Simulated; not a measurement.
## Ni$_{3}$Sn, settings compared

Launch command:

```bash
dft run input.yaml --threads 1 --pin off --max-ram 2560MiB --backend cpu --events-out ev --progress --plain --runs-dir out
```

Input:

```yaml
crystal:
  lattice:
    - [0.0, 3.00961618, 3.00961618]
    - [3.00961618, 0.0, 3.00961618]
    - [3.00961618, 3.00961618, 0.0]
  atoms:
    - { symbol: Ni, position: [0.5, 0.5, 0.5] }
    - { symbol: Sn, position: [0.0, 0.0, 0.0] }
    - { symbol: Ni, position: [0.25, 0.25, 0.25] }
    - { symbol: Ni, position: [0.75, 0.75, 0.75] }
  symmetry: { tolerance: 0.0003 }
kpoints:
  mp_grid: { grid: [5, 5, 5], shift: [0, 0, 0] }
magnetization:
  spin_polarized: false
scf:
  occupations: { method: fermi_dirac }
hamiltonian:
  pseudopotentials: { kind: paw }
  xc: lda
basis:
  ecutwfc: 420
output:
  forces: true
  stress: true
  eigenvalues: true
relax:
  max_steps: 40
  cell: {}
```

Origin of the cell: a database entry, scaled a little.

The smearing width isn't typed, so it takes its default of 0.1 eV.

Output of this run (shortened):

```
SCF iter   1: F=—  HF=-23200.025628 eV  Δρ=2.59e-2  dr2=1.91e-1
SCF iter   2: F=—  HF=-23199.995609 eV  Δρ=6.78e-3  dr2=1.44e-2  defer=7
SCF iter   3: F=—  HF=-23199.993169 eV  Δρ=2.13e-3  dr2=1.93e-3  defer=7
SCF iter   4: F=—  HF=-23199.992725 eV  Δρ=3.56e-4  dr2=8.98e-5  defer=7
SCF iter   5: F=—  HF=-23199.992728 eV  Δρ=1.35e-4  dr2=1.73e-5  defer=7
SCF iter   6: F=—  HF=-23199.992722 eV  Δρ=4.79e-5  dr2=1.31e-6  defer=7
SCF iter   7: F=—  HF=-23199.992722 eV  Δρ=1.35e-5  dr2=1.02e-7  defer=7
SCF iter   8: F=-23199.992722 eV  HF=-23199.992722 eV  Δρ=3.48e-6  dr2=7.07e-9
relax step   1: F+E_penalty+E_count = -23199.992722 eV  Δ(F+E_penalty+E_count) = +0.000e0 eV  max|allowed force component| = 2.544e-17 eV/Å  Δτ_max = 0.0000 Å  P = -18.132 GPa  Ω = 54.521 Å³ […]
relax step   2: F+E_penalty+E_count = -23200.383471 eV  Δ(F+E_penalty+E_count) = -3.907e-1 eV  max|allowed force component| = 8.327e-17 eV/Å  Δτ_max = 0.0000 Å  P = +0.568 GPa  Ω = 48.299 Å³ […]
relax step   3: F+E_penalty+E_count = -23200.383578 eV  Δ(F+E_penalty+E_count) = -1.065e-4 eV  max|allowed force component| = 1.688e-16 eV/Å  Δτ_max = 0.0000 Å  P = -0.144 GPa  Ω = 48.467 Å³ […]
relax step   4: F+E_penalty+E_count = -23200.383617 eV  Δ(F+E_penalty+E_count) = -3.868e-5 eV  max|allowed force component| = 5.204e-17 eV/Å  Δτ_max = 0.0000 Å  P = -0.001 GPa  Ω = 48.433 Å³ […]
relax step   5: F+E_penalty+E_count = -23200.379451 eV  Δ(F+E_penalty+E_count) = +4.166e-3 eV  max|allowed force component| = 6.823e-17 eV/Å  Δτ_max = 0.0000 Å  P = +0.019 GPa  Ω = 48.433 Å³  stress off target by 1.91e-2 GPa […]
SCF 5 converged in 8 iterations: F = -23200.379451 eV  dr2 = 2.65e-12
basis re-selected at this cell: Δ(F+E_penalty+E_count) = +4.166e-3 eV, ΔP = +0.020 GPa vs the last step (what re-selecting the basis moved, of the pressure what is left beyond the Pulay corre […]
SCF converged after 8 iterations
Free energy (F): -23200.379451 eV
Harris-Foulkes:  -23200.379451 eV  (|F-HF|=7.28e-12)
Internal energy: -23200.261450 eV  (E = F + TS)
E sigma→0 (E₀):  -23200.320451 eV
Entropy (-TS):   -0.118001 eV (-29.500 meV/atom)
Fermi energy:    18.491595 eV
--- Per-component energies (eV) ---
  E_band       = -788.121241
  E_kinetic    = 1052.880679
  E_local      = -11243.786431  (includes V_loc(G=0)·N_el)
  E_nonlocal   = 1904.164247
  E_hartree    = 4946.966188
  E_xc         = -634.884196
  E_vxc        = -430.266790  (∫ρ·V_xc dr)
  E_paw        = -8702.962946  (= ΣΔE_a)
  E_vpaw       = -1965.046536  (= ΣTr[D̂ρ^β])
  E_aug_tail   = 0.001317  (compensation charges beyond the density's cutoff)
  E_ewald      = -10524.367568
  E_core_change = 1.727260  (= ΣΔE_core)
  E_smearing   = -0.118001  (= −TS)
  Σ components = -23200.379451   (vs F -23200.379451, Δ=0.00e0)
--- Forces (eV/Å), atoms counted from 1 ---
  atom   1  Ni    -0.000000     0.000000     0.000000
  atom   2  Sn     0.000000    -0.000000    -0.000000
  atom   3  Ni    -0.000000     0.000000    -0.000000
  atom   4  Ni     0.000000    -0.000000     0.000000
  max |Σ_I F_I| component: 4.16e-17 eV/Å
--- Stress (GPa, compression-positive) ---
        0.019127      -0.000000      -0.000000
        0.000000       0.019127       0.000000
       -0.000000       0.000000       0.019127
  P = ⅓ Tr σ = 0.0191 GPa (0.191 kbar)
--- Relaxed structure (4 steps of the walk, 4 accepted, 1 SCFs on fresh bases) ---
  F+E_penalty+E_count = -23200.379451 eV   max|allowed force component| = 6.823e-17 eV/Å   (the final SCF, on the basis selected at the relaxed cell)
  cell:  # Å, volume = 48.4333 Å³
    - [0.0, 2.893152, 2.893152]
    - [2.893152, 0.0, 2.893152]
    - [2.893152, 2.893152, 0.0]
  atoms:
    - { symbol: Ni, position: [0.500000, 0.500000, 0.500000] }
    - { symbol: Sn, position: [0.0, 0.0, 0.0] }
    - { symbol: Ni, position: [0.250000, 0.250000, 0.250000] }
    - { symbol: Ni, position: [0.750000, 0.750000, 0.750000] }
```

The same input was run again with these changes:

1. `scf.eigensolver.kind` default → davidson; `magnetization` { spin_polarized: false } → { spin_polarized: true } (starts: random); typed moments: Ni1 4, Sn2 0.5, Ni3 0.5, Ni4 -4
2. `scf.occupations.method` fermi_dirac → methfessel_paxton; `scf.occupations.width` default → 0.3
3. `scf.n_extra_bands` default → 16; `scf.occupations.width` default → 0.005
4. `relax.max_displacement` default → 5.0; `scf.max_iter` default → 80

| run | end | SCF iterations | volume (Å³/atom) | max force component (eV/Å) | moment (μB) | ΔE(σ→0) (meV/atom) |
| --- | --- | --- | --- | --- | --- | --- |
| base | converged | 35 | 12.11 | 0.000 | – | 0 |
| 1 | converged | 61 | 12.11 | 0.000 | 0.00 | 0.00 |
| 2 | converged | 32 | 12.09 | 0.000 | – | -0.74 |
| 3 | converged | 30 | 12.09 | 0.000 | – | 0.54 |
| 4 | converged | 35 | 12.11 | 0.000 | – | 0.00 |

Energies are compared only where functional, datasets, charge and starting cell are the same.

Caveats of the base run: no spin polarisation, so a magnetic state may lie lower; the k mesh is coarse if the cell is a metal; the relaxation held the start's symmetry, so the end may be a saddle point.

Run 1: a starting moment was lost; no moments, though an odd count or open d shells may carry them; typed moments were cut to what the open shells hold.
Run 2: wide smearing.

The base run took 8.2 s on 1 thread of Intel(R) Xeon(R) Platinum 8488C (Sapphire Rapids), on a shared host, peak memory 0.38 GiB, from the program's own first density.
